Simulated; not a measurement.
## TiW: equation of state with r2SCAN

TiW:

```xyz
2
Lattice="1.5937 -2.2546 0.0000 1.5937 2.2546 0.0000 0.0000 0.0000 4.4681" Properties=species:S:1:pos:R:3 pbc="T T T"
W     1.5937    0.0000    2.2341
Ti    0.0000    0.0000    0.0000
```

The cell comes from a database or a generator and needn't be the stable form of this composition.

| Quantity | Value |
| --- | --- |
| Program | unnamed code |
| Task | equation of state |
| Functional | r2SCAN |
| Potentials or basis | all-electron LAPW, scalar-relativistic |
| Basis error allowed | 0.001 eV/atom |
| k mesh | 10 × 10 × 6 |
| Occupations | fermi-dirac, width 0.05 eV |
| Spin | no spin polarisation |

```json
{"Equilibrium volume": "16.00 Å³/atom", "Bulk modulus at fixed shape and positions": "206 GPa", "Pressure derivative of the bulk modulus": "3.7"}
```

Energy against volume, from the lowest point:
```tsv
volume (Å³/atom)	energy (meV/atom)
15.092	35.83
15.413	14.35
15.734	2.70
16.055	0.00
16.376	5.46
16.697	18.31
17.018	37.88
```

All runs of the series together: 5.4 min on 1 thread of Arm Neoverse V1, on a shared host.

Caveat: the cell was scaled at fixed shape and fractional positions, which overstates the stiffness of a crystal with free parameters, most of all of layers and chains. The run has no spin-orbit coupling, so splittings on W are missing.
